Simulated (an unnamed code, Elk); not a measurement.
**Si: eigenvalues along the path**

```xyz
2
Lattice="-0.0815 2.6747 2.6747 2.6747 -0.0815 2.6747 2.6747 2.6747 -0.0815" Properties=species:S:1:pos:R:3 pbc="T T T"
Si    2.6340    2.6340    2.6340
Si    3.9510    3.9510    3.9510
```

Atom numbers follow the list: Si1, Si2.

The cell is a measured one (Crystallography Open Database entry 9011998); the temperature and pressure of the measurement aren't taken into account, and nothing was relaxed. The listed cell was then made from it by scaling, straining or moving an atom.

These are results of Elk 11.2.3 with local patches, DFT, PBE, all-electron APW+lo, Dirac cores, scalar-relativistic bands, not measurements.

The runs use a Γ-centred 9×9×9 k mesh, Fermi–Dirac smearing of 0.0272 eV, R·Kmax = 8 on the mean sphere radius, lmax = 10, no spin polarisation; local orbitals for empty d or f shells were added to the species files; the unnamed code's LAPW agrees with Elk's plain run of this crystal within 0.15 eV in the gap (where the two part, Elk's levels and gaps are left out).

Path points, in fractions of the reciprocal vectors: Γ (0.000, 0.000, 0.000), T (0.500, 0.500, 0.500), H2 (0.258, 0.500, 0.742), H0 (-0.258, 0.258, 0.500), L (0.000, 0.000, 0.500), S0 (-0.379, 0.000, 0.379), S2 (0.000, 0.379, 0.621), F (0.000, 0.500, 0.500). Levels in eV from the valence-band top; bands 1 to 11, counted from the lowest band of the run. The gap is 0.48 eV.

```
# k(1/Å) point b1 b2 b3 b4 b5 b6 b7 b8 b9 b10 b11
0.000 Γ -12.02 -0.07 -0.07 0.00 2.28 2.28 2.60 3.72 7.70 7.70 7.97
0.172 - -11.92 -0.75 -0.25 -0.25 2.43 2.55 2.55 4.37 7.36 7.36 8.44
0.344 - -11.62 -2.22 -0.62 -0.62 2.04 3.08 3.08 5.63 6.89 6.89 9.14
0.516 - -11.15 -3.79 -0.97 -0.97 1.64 3.41 3.41 6.96 6.99 6.99 8.84
0.689 - -10.51 -5.27 -1.24 -1.24 1.33 3.37 3.37 7.68 7.86 7.86 9.06
0.861 - -9.79 -6.50 -1.41 -1.41 1.14 3.22 3.22 7.51 9.27 9.27 10.37
1.033 T -9.37 -7.10 -1.46 -1.46 1.08 3.15 3.15 7.41 10.61 10.61 11.30
1.228 - -9.25 -7.05 -2.31 -1.68 1.82 2.98 3.68 7.89 9.03 9.96 11.59
1.423 - -8.88 -6.99 -3.52 -2.29 2.65 2.90 5.40 7.36 7.66 10.35 11.84
1.618 - -8.31 -7.18 -4.15 -3.11 3.23 3.40 5.92 6.51 7.75 11.24 12.22
1.813 H2 -7.80 -7.60 -3.96 -3.83 3.92 4.25 4.82 5.42 10.15 10.75 12.81
1.985 - -8.18 -7.30 -4.17 -3.32 2.96 3.79 5.54 6.44 9.70 10.68 12.64
2.156 - -8.38 -7.21 -4.33 -2.51 1.53 3.64 6.91 7.91 8.47 9.47 13.74
2.327 - -8.38 -7.21 -4.33 -2.51 1.53 3.64 6.91 7.91 8.47 9.47 13.74
2.499 - -8.18 -7.30 -4.17 -3.32 2.96 3.79 5.54 6.44 9.70 10.68 12.64
2.670 H0 -7.80 -7.60 -3.96 -3.83 3.92 4.25 4.82 5.42 10.15 10.75 12.81
2.836 - -8.44 -7.04 -4.11 -3.39 3.92 4.32 5.09 5.31 9.00 11.41 12.78
3.003 - -9.00 -6.79 -3.81 -2.66 3.40 3.76 6.03 6.35 6.97 11.36 12.53
3.169 - -9.43 -6.84 -2.93 -1.93 3.11 3.14 5.09 7.34 7.41 10.30 12.32
3.335 - -9.70 -6.95 -1.82 -1.39 2.29 3.05 3.94 7.94 8.80 9.86 11.79
3.501 L -9.79 -6.99 -1.19 -1.15 1.62 3.08 3.64 7.79 10.17 10.69 10.77
3.700 - -10.20 -6.33 -1.11 -1.08 1.70 3.15 3.71 7.87 8.67 9.02 10.31
3.898 - -10.92 -4.89 -0.90 -0.90 1.92 3.24 3.81 7.34 7.39 8.05 9.00
4.097 - -11.51 -3.13 -0.60 -0.57 2.23 3.04 3.65 5.97 6.96 7.22 9.17
4.295 - -11.89 -1.26 -0.25 -0.20 2.42 2.56 3.17 4.31 7.33 7.40 8.49
4.494 Γ -12.02 -0.07 -0.07 0.00 2.28 2.28 2.60 3.72 7.70 7.70 7.97
4.668 - -11.92 -0.92 -0.50 -0.07 2.44 2.57 3.20 4.05 7.26 7.60 8.37
4.843 - -11.63 -2.31 -1.44 -0.24 2.69 3.14 3.60 5.21 6.60 7.66 9.32
5.017 - -11.15 -3.65 -2.45 -0.54 2.92 3.81 3.85 5.78 6.25 8.94 10.28
5.192 - -10.51 -4.83 -3.37 -0.98 2.78 4.33 4.60 6.13 6.34 10.21 11.12
5.366 - -9.77 -5.82 -4.07 -1.48 2.29 5.14 5.54 6.77 6.82 8.30 12.91
5.541 - -9.01 -6.61 -4.45 -1.96 1.74 5.79 6.17 6.81 7.64 7.65 14.06
5.716 S0 -8.41 -7.20 -4.35 -2.35 1.29 3.62 7.36 8.03 8.67 8.71 14.35
5.899 - -8.57 -7.01 -4.29 -2.71 2.18 4.38 6.11 6.69 8.18 10.30 13.72
6.083 - -8.64 -6.92 -4.09 -3.16 3.73 4.16 5.33 5.63 8.33 11.53 12.69
6.266 - -8.57 -7.01 -4.29 -2.71 2.18 4.38 6.11 6.69 8.18 10.30 13.72
6.450 S2 -8.41 -7.20 -4.35 -2.35 1.29 3.62 7.36 8.03 8.67 8.71 14.35
6.580 - -8.15 -7.50 -3.93 -2.55 1.04 2.15 8.32 9.08 9.44 9.61 13.58
6.710 - -8.03 -7.68 -3.36 -2.68 0.90 0.99 9.25 10.02 10.14 10.53 12.89
6.840 F -8.00 -7.74 -3.06 -2.73 0.50 0.85 9.86 10.07 10.89 10.94 12.47
```

Wall-clock times with 2 atoms in the input: unnamed code, 7 s on one thread (processor not recorded). The times give a sense of scale. The unnamed code was a development build.
